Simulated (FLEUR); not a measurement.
## TaAl3: equation of state with r2SCAN

The system is TaAl3.

```
CELL_PARAMETERS angstrom
-1.92060 1.92060 4.27010
1.92060 -1.92060 4.27010
1.92060 1.92060 -4.27010
ATOMIC_POSITIONS crystal
Ta 0.50000 0.50000 0.00000
Al 0.25000 0.75000 0.50000
Al 0.75000 0.25000 0.50000
Al 0.00000 0.00000 0.00000
```

```
Program                  : FLEUR MaX-R8.1 (later development tree)
Task                     : equation of state
Functional               : r2SCAN
Potentials or basis      : all-electron
Basis                    : FLAPW
Kmax                     : 5.1 1/bohr
k mesh                   : 10 × 10 × 10
Occupations              : fermi-dirac, width 0.05 eV
Spin                     : no spin polarisation
Gmax                     : 15.8 1/bohr
Muffin-tin radii         : Ta 2.64, Al 1.92 bohr
lmax                     : Ta 10, Al 8
lnonsphr                 : Ta 10, Al 8
Local orbitals a species : Ta 4, Al 4
```

The equilibrium volume is 15.64 Å³/atom and the bulk modulus at fixed shape and positions is 142 GPa.

Energy against volume, from the lowest point:
| volume (Å³/atom) | energy (meV/atom) |
| --- | --- |
| 14.806 | 21.01 |
| 15.121 | 7.60 |
| 15.751 | 0.00 |
| 16.381 | 14.15 |
| 16.696 | 28.12 |

Caveat: the meta-GGA is that of a development version, with a GGA for the radial functions and cores and without core tails; the cell was scaled at fixed shape and fractional positions, which overstates the stiffness of a crystal with free parameters, most of all of layers and chains. The run has no spin-orbit coupling, so splittings on Ta are missing.
